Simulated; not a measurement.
## Ge–Mo: is Ge2Mo on the hull?

Computed with DFT PBE, scalar-relativistic, plane waves, PAW. Settings: cutoff 420 eV, Γ-centred meshes spaced at most about 0.3 Å⁻¹, and about 0.25 Å⁻¹ or finer for metals (2π included), Gaussian smearing. No spin polarisation.

Formation energies are uncorrected and refer to the elements' standard structures at the same level.

Temperature and zero-point effects are left out.

The table holds the lowest structure computed at each composition within 0.1 eV/atom of the hull, and the phase in question; other known phases may be missing.

```tsv
phase	form	source	x(Mo)	ΔE_f (eV/atom)
Ge	element	-	0.0000	-0.003
Ge2Mo	Pnma	COD	0.3333	?
Ge3Mo5	I4/mcm	Materials Project	0.6250	-0.110
GeMo3	A15 type, Pm-3n	Materials Project	0.7500	-0.149
Mo	element	-	1.0000	0.000
```

The lowest database cell of Ge (-0.003) lies slightly below the reference, hence the non-zero entry.

Q: Below what formation energy would Ge2Mo be stable against the other rows?

A: The lowest mixture at x = 0.3333 joins Ge (x = 0.0000) and GeMo3 (x = 0.7500). The lever rule gives a share t = (0.3333 − 0.0000)/(0.7500 − 0.0000) = 0.444 of the atoms in GeMo3, so the tie line stands at -0.003 + 0.444 × (-0.149 − (-0.003)) = -0.068 eV/atom.

Q: Does it get there?

A: The cell (Pnma; a = 6.401 Å, b = 3.477 Å, c = 8.638 Å) has -0.162 eV/atom, 94 meV/atom below the line. So it is stable against the phases computed.
